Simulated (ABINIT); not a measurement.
# MgO (Fm-3m) in ABINIT: settings compared, part 2 of 2

ABINIT 10.8.3 (patched build).

## (4) Band structure, AM05

run.abi reads:

```
ndtset 2

pp_dirpath "./"
pseudos "Mg.GGA_PBE-JTH.xml, O.GGA_PBE-JTH.xml"

acell 3*1.0 Angstrom
rprim
     0.0000000000     2.0970013927     2.0970013927
     2.0970013927     0.0000000000     2.0970013927
     2.0970013927     2.0970013927     0.0000000000
ntypat 2
znucl 12 8
natom 2
typat 1 2
xred
     0.0000000000     0.0000000000     0.0000000000
     0.5000000000     0.5000000000     0.5000000000

ecut 23.0
pawecutdg 45.0

ixc -120135

occopt 3
tsmear 0.00183747

nstep 100

iomode 3
prtwf 0
prteig 0
prtebands 0
enunit 1
prtden1 1

kptopt1 1
ngkpt1 11 11 11
nshiftk1 1
shiftk1 0.0 0.0 0.0
nband1 12
tolvrs1 1.0e-9

iscf2 -2
getden2 1
nband2 18
nbdbuf2 4
tolwfr2 1.0e-11
kptopt2 -9
ndivsm2 5
prteig2 1
prtvol2 -3
kptbounds2
     0.0000000000     0.0000000000     0.0000000000
     0.5000000000     0.0000000000     0.5000000000
     0.5000000000     0.2500000000     0.7500000000
     0.3750000000     0.3750000000     0.7500000000
     0.0000000000     0.0000000000     0.0000000000
     0.5000000000     0.5000000000     0.5000000000
     0.6250000000     0.2500000000     0.6250000000
     0.5000000000     0.2500000000     0.7500000000
     0.5000000000     0.5000000000     0.5000000000
     0.3750000000     0.3750000000     0.7500000000
```

Potentials or basis: JTH PAW PBE v2.0.

Command:

```bash
abinit run.abi > log 2>&1
```

run.abo:

```text
.Version 10.8.3 of ABINIT
 DATASET    1 : space group Fm -3 m (#225); Bravais cF (face-center cubic)
================================================================================
 Values of the parameters that define the memory need for DATASET  1.
     intxc =       0    ionmov =       0      iscf =      17    lmnmax =       8
     lnmax =       4     mgfft =      27  mpssoang =       2    mqgrid =    3001
     natom =       2  nloc_mem =       2    nspden =       1   nspinor =       1
    nsppol =       1      nsym =      48    n1xccc =       1    ntypat =       2
    occopt =       3   xclevel =       2
       mpw =         670          nfft =       19683          nkpt =          56
 PAW method is used; the additional fine FFT grid is defined by:
   mgfftf=        36    nfftf =     46656
================================================================================
================================================================================

 DATASET    2 : space group Fm -3 m (#225); Bravais cF (face-center cubic)
================================================================================
 Values of the parameters that define the memory need for DATASET  2.
     intxc =       0    ionmov =       0      iscf =      -2    lmnmax =       8
     lnmax =       4     mgfft =      27  mpssoang =       2    mqgrid =    3001
     natom =       2  nloc_mem =       2    nspden =       1   nspinor =       1
    nsppol =       1      nsym =      48    n1xccc =       1    ntypat =       2
    occopt =       3   xclevel =       2
       mpw =         670          nfft =       19683          nkpt =          87
 PAW method is used; the additional fine FFT grid is defined by:
   mgfftf=        36    nfftf =     46656
[... 968 lines left out ...]
  30.74953   31.91713
 kpt#   5, nband= 18, wtk=  1.00000, kpt=  0.1429  0.0000  0.1429 (reduced coord)
[... 317 lines left out ...]
  15.41574   17.73578   18.72463   23.18122   24.84364   28.97512   32.16957   34.38145
  34.77372   38.11935
 kpt#  85, nband= 18, wtk=  1.00000, kpt=  0.4028  0.4028  0.6944 (reduced coord)
 -66.04190  -33.19048  -33.16802  -33.14087  -10.04767    1.90060    2.89973    4.50986
  15.63799   17.69705   18.32443   23.44649   24.39277   29.44153   32.99743   34.01077
  34.44398   39.12702
 kpt#  86, nband= 18, wtk=  1.00000, kpt=  0.3889  0.3889  0.7222 (reduced coord)
 -66.04157  -33.18629  -33.17332  -33.14286  -10.01918    2.05640    2.71308    4.44638
  15.67206   17.67787   18.07230   23.66365   24.09950   30.03083   33.28654   33.98426
  34.12569   40.28184
 kpt#  87, nband= 18, wtk=  1.00000, kpt=  0.3750  0.3750  0.7500 (reduced coord)
 -66.04139  -33.18677  -33.17288  -33.14454  -10.00597    2.00797    2.79987    4.39581
  15.58091   17.46575   18.09748   23.82518   23.97354   30.70257   33.03635   33.84510
  34.33268   41.15523

== END DATASET(S) ==============================================================
================================================================================

 -outvars: echo values of variables after computation  --------
            acell      1.8897261259E+00  1.8897261259E+00  1.8897261259E+00 Bohr
           etotal1    -7.9556561945E+01
            fcart1    -0.0000000000E+00 -0.0000000000E+00 -0.0000000000E+00
                      -0.0000000000E+00 -0.0000000000E+00 -0.0000000000E+00
            rprim      0.0000000000E+00  2.0970013927E+00  2.0970013927E+00
                       2.0970013927E+00  0.0000000000E+00  2.0970013927E+00
                       2.0970013927E+00  2.0970013927E+00  0.0000000000E+00
           strten1    -1.1409407125E-04 -1.1409407125E-04 -1.1409407125E-04
                       0.0000000000E+00  0.0000000000E+00  0.0000000000E+00
           xangst      0.0000000000E+00  0.0000000000E+00  0.0000000000E+00
                       2.0970013927E+00  2.0970013927E+00  2.0970013927E+00
             xred      0.0000000000E+00  0.0000000000E+00  0.0000000000E+00
                       5.0000000000E-01  5.0000000000E-01  5.0000000000E-01
 Calculation completed.
```

What came out:

```
Free energy                                           : -2164.8443 eV
Pressure                                              : 3.4 GPa
Band gap on the k mesh                                : 4.84 eV, direct
Band gap along the path                               : 4.84 eV, direct
Valence electrons inside the program's atomic spheres : Mg 8.30; O 4.58
```

Levels at the corners of the path, in eV from the valence-band top:
| point | band 4 | band 5 | band 6 | band 7 | band 8 | band 9 | band 10 | band 11 | band 12 | band 13 |
| --- | --- | --- | --- | --- | --- | --- | --- | --- | --- | --- |
| Γ | -38.68 | -17.20 | 0.00 | 0.00 | 0.00 | 4.84 | 15.74 | 15.74 | 15.74 | 19.55 |
| X | -38.72 | -15.60 | -4.15 | -1.37 | -1.37 | 8.96 | 10.10 | 13.14 | 19.13 | 19.13 |
| W | -38.72 | -15.53 | -3.01 | -3.01 | -1.81 | 11.60 | 11.60 | 12.32 | 15.65 | 22.05 |
| K | -38.71 | -15.57 | -3.55 | -2.76 | -1.17 | 10.02 | 11.90 | 12.53 | 18.26 | 18.41 |
| Γ | -38.68 | -17.20 | 0.00 | 0.00 | 0.00 | 4.84 | 15.74 | 15.74 | 15.74 | 19.55 |
| L | -38.69 | -15.82 | -4.71 | -0.68 | -0.68 | 7.87 | 12.69 | 16.37 | 16.37 | 21.07 |
| U | -38.71 | -15.57 | -3.55 | -2.76 | -1.17 | 10.02 | 11.90 | 12.53 | 18.26 | 18.41 |
| W | -38.72 | -15.53 | -3.01 | -3.01 | -1.81 | 11.60 | 11.60 | 12.32 | 15.65 | 22.05 |
| L | -38.69 | -15.82 | -4.71 | -0.68 | -0.68 | 7.87 | 12.69 | 16.37 | 16.37 | 21.07 |
| K | -38.71 | -15.57 | -3.55 | -2.76 | -1.17 | 10.02 | 11.90 | 12.53 | 18.26 | 18.41 |

Caveat: the PAW data sets were made with another functional, which shifts forces and pressure a little.

## (5) Equation of state, PBEsol

run.abi reads:

```
# Datasets: one volume each
ndtset 7
getwfk -1
scalecart1 3*0.9795861087
scalecart2 3*0.9864848297
scalecart3 3*0.9932883884
scalecart4 3*1.0000000000
scalecart5 3*1.0066227096
scalecart6 3*1.0131594038
scalecart7 3*1.0196128224

# Pseudopotentials
pp_dirpath "./"
pseudos "Mg.GGA_PBE-JTH.xml, O.GGA_PBE-JTH.xml"

# Structure
acell 3*1.0
rprim
     0.0000000000     3.9627583152     3.9627583152
     3.9627583152     0.0000000000     3.9627583152
     3.9627583152     3.9627583152     0.0000000000
ntypat 2
znucl 12 8
natom 2
typat 1 2
xred
     0.0000000000     0.0000000000     0.0000000000
     0.5000000000     0.5000000000     0.5000000000

# Plane-wave basis
ecut 19.0
pawecutdg 38.0

# k points
kptopt 1
ngkpt 11 11 11
nshiftk 1
shiftk 0.0 0.0 0.0

# Exchange and correlation
ixc -116133

# Bands and occupations
nband 12
occopt 3
tsmear 0.05 eV

# SCF cycle
nstep 100
tolvrs 1.0e-9

# Output
iomode 3
prtwf 1
prtden 0
prteig 0
prtebands 0
enunit 1
```

Command:

```bash
abinit run.abi > log 2>&1
```

It converged, with:

| Quantity | Value |
| --- | --- |
| Equilibrium volume | 9.39 Å³/atom |
| Bulk modulus | 158 GPa |
| Pressure derivative of the bulk modulus | 3.6 |

Energy against volume, from the lowest point:
| volume (Å³/atom) | energy (meV/atom) |
| --- | --- |
| 8.668 | 30.50 |
| 8.853 | 16.32 |
| 9.037 | 6.81 |
| 9.221 | 1.42 |
| 9.406 | 0.00 |
| 9.590 | 2.13 |
| 9.775 | 7.39 |

Caveat: pressures at fixed basis lie under the slope of the energies; the PAW data sets were made with another functional, which shifts forces and pressure a little.

## (6) Band structure, LDA-PZ

run.abi reads:

```
# Datasets: ground state, then fixed potential
ndtset 2

# Pseudopotentials
pp_dirpath "./"
pseudos "Mg.LDA_PW-JTH.xml, O.LDA_PW-JTH.xml"

# Structure
acell 5.6041865537 5.6041865537 5.6041865537
rprim
     0.0000000000     0.7071067812     0.7071067812
     0.7071067812     0.0000000000     0.7071067812
     0.7071067812     0.7071067812     0.0000000000
ntypat 2
znucl 12 8
natom 2
typat 1 2
xred
     0.0000000000     0.0000000000     0.0000000000
     0.5000000000     0.5000000000     0.5000000000

# Plane-wave basis
ecut 23.0
pawecutdg 45.0

# Exchange and correlation
ixc 2

# Bands and occupations
occopt 3
tsmear 0.00183747

# SCF cycle
nstep 100

# Output
iomode 3
prtwf 0
prteig 0
prtebands 0
prtden1 1

# Dataset 1
kptopt1 1
ngkpt1 11 11 11
nshiftk1 1
shiftk1 0.0 0.0 0.0
nband1 12
tolvrs1 1.0e-9

# Dataset 2: bands along G-X-W-K-G-L-U-W-L-K
iscf2 -2
getden2 1
nband2 18
nbdbuf2 4
tolwfr2 1.0e-11
kptopt2 -9
ndivsm2 6
prteig2 1
kptbounds2
     0.0000000000     0.0000000000     0.0000000000
     0.5000000000     0.0000000000     0.5000000000
     0.5000000000     0.2500000000     0.7500000000
     0.3750000000     0.3750000000     0.7500000000
     0.0000000000     0.0000000000     0.0000000000
     0.5000000000     0.5000000000     0.5000000000
     0.6250000000     0.2500000000     0.6250000000
     0.5000000000     0.2500000000     0.7500000000
     0.5000000000     0.5000000000     0.5000000000
     0.3750000000     0.3750000000     0.7500000000
```

Potentials or basis: JTH PAW LDA v2.0.

Command:

```bash
abinit run.abi > log 2>&1
```

The run converged. Its results:

```yaml
Free_energy: -2170.4787 eV
Pressure: -3.3 GPa
Band_gap_on_the_k_mesh: 4.77 eV, direct
Band_gap_along_the_path: 4.77 eV, direct
Valence_electrons_inside_the_program's_atomic_spheres: Mg 8.31; O 4.57
```

Levels at the corners of the path, in eV from the valence-band top:
| point | band 5 | band 6 | band 7 | band 8 | band 9 | band 10 | band 11 | band 12 |
| --- | --- | --- | --- | --- | --- | --- | --- | --- |
| Γ | -17.07 | 0.00 | 0.00 | 0.00 | 4.77 | 15.59 | 15.59 | 15.59 |
| X | -15.43 | -4.17 | -1.38 | -1.38 | 8.91 | 9.84 | 13.04 | 18.88 |
| W | -15.36 | -3.03 | -3.03 | -1.83 | 11.54 | 11.54 | 12.05 | 15.45 |
| K | -15.39 | -3.57 | -2.79 | -1.18 | 9.94 | 11.67 | 12.45 | 18.01 |
| Γ | -17.07 | 0.00 | 0.00 | 0.00 | 4.77 | 15.59 | 15.59 | 15.59 |
| L | -15.65 | -4.75 | -0.68 | -0.68 | 7.81 | 12.56 | 16.15 | 16.15 |
| U | -15.39 | -3.57 | -2.79 | -1.18 | 9.94 | 11.67 | 12.45 | 18.01 |
| W | -15.36 | -3.03 | -3.03 | -1.83 | 11.54 | 11.54 | 12.05 | 15.45 |
| L | -15.65 | -4.75 | -0.68 | -0.68 | 7.81 | 12.56 | 16.15 | 16.15 |
| K | -15.39 | -3.57 | -2.79 | -1.18 | 9.94 | 11.67 | 12.45 | 18.01 |

## (7) Overview

```tsv
task	level	potentials or basis	cutoff (eV)	fine-grid cutoff	gap on the mesh (eV)	pressure (GPa)	V0 of scaled cells (Å³/atom)	B0 (GPa)
equation of state	revPBE+D3	JTH PAW PBE v2.0	626	1224.51 eV	-	-	9.38	150
equation of state	RPBE	JTH PAW PBE v2.0	626	1224.51 eV	-	-	-	-
band structure	AM05	JTH PAW PBE v2.0	626	1224.51 eV	4.84	3.4	-	-
equation of state	PBEsol	JTH PAW PBE v2.0	517	1034.03 eV	-	-	9.39	158
band structure	LDA-PZ	JTH PAW LDA v2.0	626	1224.51 eV	4.77	-3.3	-	-
```

Alike in all rows: no spin polarisation; cell as given; k mesh 11 × 11 × 11; smearing fermi-dirac 0.05 eV.

Caveats: the PAW data sets were made with another functional, which shifts forces and pressure a little (some runs); pressures at fixed basis lie under the slope of the energies (some runs); the minimum lies near or beyond the end of the volumes run (some runs).

Absolute energies hang on the potentials; compare differences alone.

## (8) How close it comes

Step 4. Measured gap of MgO: 7.83 eV (quoted in “Electronic structure of alkaline earth and post-transition metal oxides”, 2009, arxiv:0908.1581). This calculation gives 4.84 eV (-2.99 eV). The value is that of AM05, without temperature or zero-point motion. Semilocal functionals fall short of measured gaps as a rule. The cell is a database's relaxed one, not the measured one, which moves gaps too.

Step 6. Against the measured gap of MgO, 7.83 eV (quoted in “Electronic structure of alkaline earth and post-transition metal oxides”, 2009, arxiv:0908.1581), the calculated 4.77 eV is off by -3.06 eV. The value is that of LDA-PZ, without temperature or zero-point motion. Semilocal functionals fall short of measured gaps as a rule. The cell is a database's relaxed one, not the measured one, which moves gaps too.
